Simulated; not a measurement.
CdS: energy above lowest point and pressure against volume scale

Results calculated with an electronic-structure code, not measured. Free energy against uniform scaling of the volume at fixed shape and fractions; periodic cell, basis, potentials, k mesh and filling as listed.

The cell before it is scaled or strained (space group Fm-3m, No. 225):
```
cell vectors (Å)
   0.0000     2.7532     2.7532
   2.7532     0.0000     2.7532
   2.7532     2.7532     0.0000
atoms (fractions of the cell vectors)
Cd  0.00000  0.00000  0.00000
S   0.50000  0.50000  0.50000
```

Settings of every row: functional LDA; dispersion none; potentials PAW; wave cutoff 470 eV; density cutoff 1880 eV; k mesh 6x6x6; k shift 0x0x0; occupations fermi dirac; smearing width 0.05 eV; spin none.

Limits: coarse k mesh, up to 40 meV an atom off; the cell comes from a prototype or a list of computed structures and needn't be the stable phase.

| row | volume scale | V (Å³/atom) | energy above lowest point (meV/atom) | pressure (GPa) |
| --- | --- | --- | --- | --- |
| 1 | 0.9 | 18.783 | 0 | 1.27 |
| 2 | 0.925 | 19.304 | 0.1 | -1.26 |
| 3 | 0.95 | 19.826 | 7.8 | -3.42 |
| 4 | 0.975 | 20.348 | 22 | -5.26 |
| 5 | 1 | 20.87 | 41.8 | -6.84 |
| 6 | 1.025 | 21.391 | 66.3 | -8.18 |
| 7 | 1.05 | 21.913 | ? | ? |
| 8 | 1.075 | 22.435 | 126.8 | -10.27 |
| 9 | 1.1 | 22.957 | 161.6 | -11.07 |

Question: what energy above lowest point and pressure should row 7 give?

Worked fit of energy above lowest point. Take u = (V_r/V)^(2/3) − 1 with V_r = 20.609 Å³ an atom, which is twice the finite (Eulerian) strain; such expansions in the strain, on which the Birch-Murnaghan equation of state is built, carry the rest volume and the bulk modulus. The shown rows have u = 0.0638, 0.04458, 0.02616, 0.00853, -0.00835, -0.02452, -0.05502, -0.0694. Least squares give energy above lowest point = 31.28 − 1174.3 × u + 10444 × u² + 4392 × u³ meV/atom; a parabola predicts inner rows, each left out in turn, worse (root mean square 0.31 against 0.03 meV/atom). All shown rows lie on it to the printed digit. Its lowest point lies at u = 0.0544, or V = 19.04 Å³ an atom, and the curvature there gives the bulk modulus at fixed shape and fractions, B = (4/9)(1 + u)² E″(u)/V = 92.8 GPa. The withheld row has u = -0.04008, so the fit gives 31.28 − 1174.3 × (-0.04008) + 10444 × (-0.04008)² + 4392 × (-0.04008)³ = 94.8 meV/atom.

The calculation gave 94.9 meV/atom. The fit lies 0.1 meV/atom (0.062 % of the column's range) below it, one unit of the last digit.

Worked fit of pressure. Take u = (V_r/V)^(2/3) − 1 with V_r = 20.609 Å³ an atom, which is twice the finite (Eulerian) strain; such expansions in the strain, on which the Birch-Murnaghan equation of state is built, carry the rest volume and the bulk modulus. The shown rows have u = 0.0638, 0.04458, 0.02616, 0.00853, -0.00835, -0.02452, -0.05502, -0.0694. Least squares give pressure = −6.085 + 93.17 × u + 327.5 × u² + 291 × u³ GPa; a parabola predicts inner rows, each left out in turn, worse (root mean square 0.021 against 0.0056 GPa). The rows lie off it by 0.00, -0.01, 0.00, 0.01, 0.00, 0.00, 0.00, 0.00. The pressure vanishes at u = 0.0544, or V = 19.03 Å³ an atom, and there the bulk modulus at fixed shape and fractions is B = −V dP/dV = (2/3)(1 + u) dP/du = 92.4 GPa. The withheld row has u = -0.04008, so the fit gives −6.085 + 93.17 × (-0.04008) + 327.5 × (-0.04008)² + 291 × (-0.04008)³ = -9.31 GPa.

The calculation gave -9.32 GPa. The fit lies 0.01 GPa (0.081 % of the column's range) above it, one unit of the last digit.

Cost: 9 timed runs behind this (inputs of 2 atoms) needed 0.59 to 1.3 s of wall time each (median 1 s), on one thread of Intel Xeon at 2.3 GHz. The hosts were shared, so the times are rough. The program was a development build.
